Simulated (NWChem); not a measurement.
# C3H6O (acetone) at HF/cc-pVDZ

Aim: energy and gradient of C3H6O (acetone). Input form: an ASE script.

The results are computed with NWChem 7.3.0.

### Step 1. Starting point

C3H6O has 10 atoms, charge 0, and is taken as a singlet. SMILES: `CC(C)=O`. The shape is that of a PBE0-D4/def2-TZVP optimisation.

Bond lengths: C1–C2 1.506 Å, C2–C3 1.506 Å, C2–O4 1.206 Å, C1–H5 1.093 Å, C1–H6 1.094 Å, C1–H7 1.088 Å, C3–H8 1.094 Å, C3–H9 1.088 Å, C3–H10 1.093 Å. Some angles: C1–C2–C3 116.4°, C1–C2–O4 121.8°, C3–C2–O4 121.8°, C2–C1–H5 110.6°, C2–C1–H6 109.7°, C2–C1–H7 110.1°, C2–C3–H8 109.7°, C2–C3–H9 110.1°, C2–C3–H10 110.6°, H5–C1–H6 106.8°.

### Step 2. Energy and gradient at HF/cc-pVDZ

File nw.xyz:

```xyz
10

C     -0.763500     0.843700    -0.605500
C      0.498000     0.046700    -0.400600
C      0.525100    -0.866200     0.797100
O      1.435000     0.134800    -1.154100
H     -1.637300     0.186500    -0.611300
H     -0.898500     1.540800     0.227000
H     -0.707800     1.399400    -1.539600
H     -0.233900    -1.646100     0.683600
H      1.506700    -1.325600     0.895800
H      0.276100    -0.314000     1.707400
```

File run.py:

```python
from ase.io import read
from ase.calculators.nwchem import NWChem

system = read('nw.xyz')

calc = NWChem(
    label='nw',
    theory='scf',
    memory='2200 mb',
    basis='cc-pVDZ',
    basispar='spherical bse',
    scf={'nopen': '0', 'rhf': None, 'thresh': '1e-08', 'maxiter': '80'},
)
system.calc = calc

forces = system.get_forces()
print(f"energy = {system.get_potential_energy():.6f} eV")
print("forces (eV/A):")
for s, f in zip(system.symbols, forces):
    print(f"{s:2s} {f[0]:10.5f} {f[1]:10.5f} {f[2]:10.5f}")
print("dipole (e A):", system.get_dipole_moment().round(4))
```

Run with:

```console
export ASE_NWCHEM_COMMAND="nwchem PREFIX.nwi > PREFIX.nwo"
python run.py
```

**Question.** What will come out? Wanted: total energy; dipole moment; HOMO energy; LUMO energy; HOMO–LUMO gap; largest force on an atom.

**Answer.** As computed:

Level: HF/cc-pVDZ.

```
                quantity          value
            total energy  -191.97766 Eh
           dipole moment         3.16 D
             HOMO energy      -11.11 eV
             LUMO energy        4.35 eV
           HOMO–LUMO gap       15.46 eV
largest force on an atom     1.395 eV/Å
```

What this shows: Mulliken charges run from -0.33 on O4 to +0.09 on C2; they depend strongly on the basis. The largest force is 1.39 eV/Å: the shape isn't a stationary point for this species at this level. The measured dipole moment is 2.88 D (NIST CCCBDB); the computed value is 0.28 D (10 %) too high.

**Sources of the measured values.**

From NIST CCCBDB, for the gas: dipole moment 2.88 D.

Run time: the NWChem run behind this (10 atoms in its input) took 26 s (wall time) on one thread of Intel Xeon Platinum 8375C (Ice Lake). The host was shared, so the time is rough.
